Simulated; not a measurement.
Start of a relaxation, Br put at a top Sn site (SnS, Fm-3m (No. 225), (1 1 0) face):

```xyz
9
Lattice="4.0584 0.0000 0.0000 0.0000 5.7394 0.0000 0.0000 0.0000 25.0876" Properties=species:S:1:pos:R:3 pbc="T T T"
Sn    2.0292    0.0000    8.5000
S     2.0292    2.8697    8.5000
Sn    0.0000    2.8697   10.5292
S     0.0000    0.0000   10.5292
Sn    2.0292    0.0000   12.8447
S     2.0292    2.8697   13.0215
Sn    0.0000    2.8697   14.7432
S     0.0000    0.0000   14.5582
Br    0.0000    2.8697   17.3432
```

Method: DFT PBEsol, scalar-relativistic, plane waves, PAW. Plane waves to 420 eV, a k mesh through Γ of 7×5×1 on the computed 9-atom cell and Gaussian smearing (0.05 eV); collinear spin from starting moments 0 0 0 0 0 0 0 0 1 μB. A dipole correction removes the field between periodic images along c.

Atoms 1, 2, 3, 4 (counted from 1) are held. The cell is fixed. Force threshold 0.03 eV/Å.

```tsv
step	E − E_final (eV)	largest force (eV/Å)
1	0.096	0.631
2	0.045	0.249
3	0.016	0.229
4	0.008	0.180
5	0.000	0.035
6	0.000	0.008
```

Problem. What is the final structure?

Solution.
```xyz
9
Lattice="4.0584 0.0000 0.0000 0.0000 5.7394 0.0000 0.0000 0.0000 25.0876" Properties=species:S:1:pos:R:3 pbc="T T T"
Sn    2.0292    0.0000    8.5000
S     2.0292    2.8697    8.5000
Sn    0.0000    2.8697   10.5292
S     0.0000    0.0000   10.5292
Sn    2.0292    0.0000   12.7826
S     2.0292    2.8697   12.6706
Sn    0.0000    2.8697   14.6083
S     0.0000    0.0000   14.5048
Br    0.0000    2.8697   17.1340
```

The end is the local minimum or symmetric point that this start leads to. The slab is only 6.1 Å thick, so the energy isn't converged with thickness.

The reference crystal is the rock-salt form of SnS, which isn't its usual structure.

Cost: 1 run of about 9.3 core-minutes, on Arm Neoverse V2 (shared hosts).